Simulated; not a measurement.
## Se on an As site in AlAs

Theory: DFT PBE, scalar-relativistic, plane waves, PAW. (420 eV cutoff, 1×1×1 k-mesh, Gaussian smearing of 0.01 eV, collinear spin in charge 0 alone)

Host crystal, relaxed:

```yaml
crystal:
  lattice:
    - [4.04165, 0.00000, 0.00000]
    - [-2.02083, 3.50017, 0.00000]
    - [0.00000, 0.00000, 6.64117]
  atoms:
    - { symbol: Al, position: [0.33333, 0.66667, 0.00070] }
    - { symbol: Al, position: [0.66667, 0.33333, 0.50070] }
    - { symbol: As, position: [0.33333, 0.66667, 0.37530] }
    - { symbol: As, position: [0.66667, 0.33333, 0.87530] }
```

Supercell of 72 atoms, rows in host cell vectors: 0 -3 0; -3 0 0; 0 0 -2. Atoms relax at the host's cell, keeping the symmetry that the supercell leaves at the site. The cell is small, so energies carry finite-size errors of tenths of an eV. The zone centre alone is far too coarse a mesh for this cell, so the numbers show that error and aren't the defect's converged properties. The host's Kohn–Sham gap is 1.70 eV.

Defect: Se on an As site, charge -1.

Command:

```bash
dft run input.yaml --threads 4 --pin off --max-ram 10240MiB --backend cpu --events-out ev --progress --plain --runs-dir out
```

The input:

```yaml
crystal:
  lattice:
    - [6.0624807896, -10.5005247475, 0.0]
    - [-12.1249615792, 0.0, 0.0]
    - [0.0, 0.0, -13.2823430326]
  atoms:
    - { symbol: Al, position: [0.4444444444, 0.5555555556, 0.5068311392] }
    - { symbol: Al, position: [0.4444444444, 0.5555555556, 0.9992011329] }
    - { symbol: Al, position: [0.1108436942, 0.5561968338, 0.4995391515] }
    - { symbol: Al, position: [0.1107646228, 0.5554630345, 0.9997507048] }
    - { symbol: Al, position: [0.778686473, 0.5561968338, 0.4995391515] }
    - { symbol: Al, position: [0.778031745, 0.5554630345, 0.9997507048] }
    - { symbol: Al, position: [0.4438031662, 0.221313527, 0.4995391515] }
    - { symbol: Al, position: [0.4445369655, 0.221968255, 0.9997507048] }
    - { symbol: Al, position: [0.1108436942, 0.221313527, 0.4995391515] }
    - { symbol: Al, position: [0.1107646228, 0.221968255, 0.9997507048] }
    - { symbol: Al, position: [0.7777777778, 0.2222222222, 0.4990851606] }
    - { symbol: Al, position: [0.7777777778, 0.2222222222, 0.9994904138] }
    - { symbol: Al, position: [0.4438031662, 0.8891563058, 0.4995391515] }
    - { symbol: Al, position: [0.4445369655, 0.8892353772, 0.9997507048] }
    - { symbol: Al, position: [0.1111111111, 0.8888888889, 0.4997998339] }
    - { symbol: Al, position: [0.1111111111, 0.8888888889, 0.9988735246] }
    - { symbol: Al, position: [0.778686473, 0.8891563058, 0.4995391515] }
    - { symbol: Al, position: [0.778031745, 0.8892353772, 0.9997507048] }
    - { symbol: Al, position: [0.5592985375, 0.4407014625, 0.2490801717] }
    - { symbol: Al, position: [0.5556856887, 0.4443143113, 0.7502466536] }
    - { symbol: Al, position: [0.2147362583, 0.4407014625, 0.2490801717] }
    - { symbol: Al, position: [0.2219619559, 0.4443143113, 0.7502466536] }
    - { symbol: Al, position: [0.8889014625, 0.4444695917, 0.2500963137] }
    - { symbol: Al, position: [0.8888568877, 0.4443804422, 0.7498423379] }
    - { symbol: Al, position: [0.5555304083, 0.1110985375, 0.2500963137] }
    - { symbol: Al, position: [0.5556195578, 0.1111431123, 0.7498423379] }
    - { symbol: Al, position: [0.2219089098, 0.1104844863, 0.2488343983] }
    - { symbol: Al, position: [0.2222538691, 0.1111744048, 0.7501962733] }
    - { symbol: Al, position: [0.8889014625, 0.1110985375, 0.2500963137] }
    - { symbol: Al, position: [0.8888568877, 0.1111431123, 0.7498423379] }
    - { symbol: Al, position: [0.5592985375, 0.7852637417, 0.2490801717] }
    - { symbol: Al, position: [0.5556856887, 0.7780380441, 0.7502466536] }
    - { symbol: Al, position: [0.2219089098, 0.7780910902, 0.2488343983] }
    - { symbol: Al, position: [0.2222538691, 0.7777461309, 0.7501962733] }
    - { symbol: Al, position: [0.8895155137, 0.7780910902, 0.2488343983] }
    - { symbol: Al, position: [0.8888255952, 0.7777461309, 0.7501962733] }
    - { symbol: Se, position: [0.4444444444, 0.5555555556, 0.3133583646] }
    - { symbol: As, position: [0.4444444444, 0.5555555556, 0.8116780608] }
    - { symbol: As, position: [0.1112761943, 0.5565030232, 0.3122886126] }
    - { symbol: As, position: [0.1109944004, 0.5554514242, 0.8122594923] }
    - { symbol: As, position: [0.7785601623, 0.5565030232, 0.3122886126] }
    - { symbol: As, position: [0.7777903572, 0.5554514242, 0.8122594923] }
    - { symbol: As, position: [0.4434969768, 0.2214398377, 0.3122886126] }
    - { symbol: As, position: [0.4445485758, 0.2222096428, 0.8122594923] }
    - { symbol: As, position: [0.1112761943, 0.2214398377, 0.3122886126] }
    - { symbol: As, position: [0.1109944004, 0.2222096428, 0.8122594923] }
    - { symbol: As, position: [0.7777777778, 0.2222222222, 0.3120871867] }
    - { symbol: As, position: [0.7777777778, 0.2222222222, 0.8121075836] }
    - { symbol: As, position: [0.4434969768, 0.8887238057, 0.3122886126] }
    - { symbol: As, position: [0.4445485758, 0.8890055996, 0.8122594923] }
    - { symbol: As, position: [0.1111111111, 0.8888888889, 0.3122672794] }
    - { symbol: As, position: [0.1111111111, 0.8888888889, 0.8116789777] }
    - { symbol: As, position: [0.7785601623, 0.8887238057, 0.3122886126] }
    - { symbol: As, position: [0.7777903572, 0.8890055996, 0.8122594923] }
    - { symbol: As, position: [0.5554093413, 0.4445906587, 0.0621543194] }
    - { symbol: As, position: [0.5559963144, 0.4440036856, 0.5617740904] }
    - { symbol: As, position: [0.2225146507, 0.4445906587, 0.0621543194] }
    - { symbol: As, position: [0.2213407046, 0.4440036856, 0.5617740904] }
    - { symbol: As, position: [0.8888084405, 0.4442835476, 0.0625041384] }
    - { symbol: As, position: [0.8888643354, 0.4443953374, 0.5619260224] }
    - { symbol: As, position: [0.5557164524, 0.1111915595, 0.0625041384] }
    - { symbol: As, position: [0.5556046626, 0.1111356646, 0.5619260224] }
    - { symbol: As, position: [0.2221684177, 0.111003502, 0.0616962386] }
    - { symbol: As, position: [0.2221374549, 0.1109415764, 0.5624869008] }
    - { symbol: As, position: [0.8888084405, 0.1111915595, 0.0625041384] }
    - { symbol: As, position: [0.8888643354, 0.1111356646, 0.5619260224] }
    - { symbol: As, position: [0.5554093413, 0.7774853493, 0.0621543194] }
    - { symbol: As, position: [0.5559963144, 0.7786592954, 0.5617740904] }
    - { symbol: As, position: [0.2221684177, 0.7778315823, 0.0616962386] }
    - { symbol: As, position: [0.2221374549, 0.7778625451, 0.5624869008] }
    - { symbol: As, position: [0.888996498, 0.7778315823, 0.0616962386] }
    - { symbol: As, position: [0.8890584236, 0.7778625451, 0.5624869008] }
  host:
    lattice:
      - [4.0416538597, 0.0, 0.0]
      - [-2.0208269299, 3.5001749158, 0.0]
      - [0.0, 0.0, 6.6411715163]
    atoms:
      - { symbol: Al, position: [0.3333333333, 0.6666666667, 0.0006951204] }
      - { symbol: Al, position: [0.6666666667, 0.3333333333, 0.5006951204] }
      - { symbol: As, position: [0.3333333333, 0.6666666667, 0.3753048796] }
      - { symbol: As, position: [0.6666666667, 0.3333333333, 0.8753048796] }
total_charge: -1
basis:
  ecutwfc: 420
  xc_grid: 2
kpoints:
  mp_grid: { grid: [1, 1, 1], shift: [0.0, 0.0, 0.0] }
hamiltonian:
  xc: pbe
scf:
  occupations: { method: gaussian, width: 0.01 }
output:
  forces: true
  stress: false
  eigenvalues: true
  charged_corrections:
    defect_position: [0.44444444, 0.55555556, 0.31234756]
    epsilon: [[11.246, 0.0, 0.0], [0.0, 11.246, 0.0], [0.0, 0.0, 12.0316]]
relax:
  adjacent_minimum: "off"
  f_tol: 0.025
  max_steps: 45
```

From the output:

```
Warning: RAYON_NUM_THREADS=4 ignored (pool sized by the plan → 4); use --threads N
Crystal: 72 atoms, lattice volume = 1691.087 Å³
Basis set: ecut = 420 eV, 33087 PW (Γ), exchange–correlation on 180×180×180 points (8 copies of the dense FFT grid, shifted against one another)
Bands: 397, of which v1, the nominal top of the filled ones, is band 325 counted from 1 (324 counted from 0)
Symmetry: 6 space group operations
Space group: P3m1 (ITA 156), of the structure as read, at distance tolerance 1.2e-4 Å
k-points: 1
relax step   1: F+E_penalty+E_count = -194802.96158911 eV  Δ(F+E_penalty+E_count) = +0.000e0 eV  max|allowed force component| = 1.310e-1 eV/Å  Δτ_max = 0.0000 Å
relax step   2: F+E_penalty+E_count = -194802.97201725 eV  Δ(F+E_penalty+E_count) = -1.043e-2 eV  max|allowed force component| = 2.604e-2 eV/Å  Δτ_max = 0.0170 Å
relax step   3: F+E_penalty+E_count = -194802.97236637 eV  Δ(F+E_penalty+E_count) = -3.491e-4 eV  max|allowed force component| = 1.298e-2 eV/Å  Δτ_max = 0.0052 Å
SCF converged after 5 iterations
Free energy (F): -194802.972366 eV
E sigma→0 (E₀):  -194802.972366 eV
Fermi energy:    7.773164 eV
```

The relaxation gained 0.01 eV in 3 steps. It took 70 s on 4 threads of Arm Neoverse V1, with other jobs on the host, peak memory 2.2 GiB.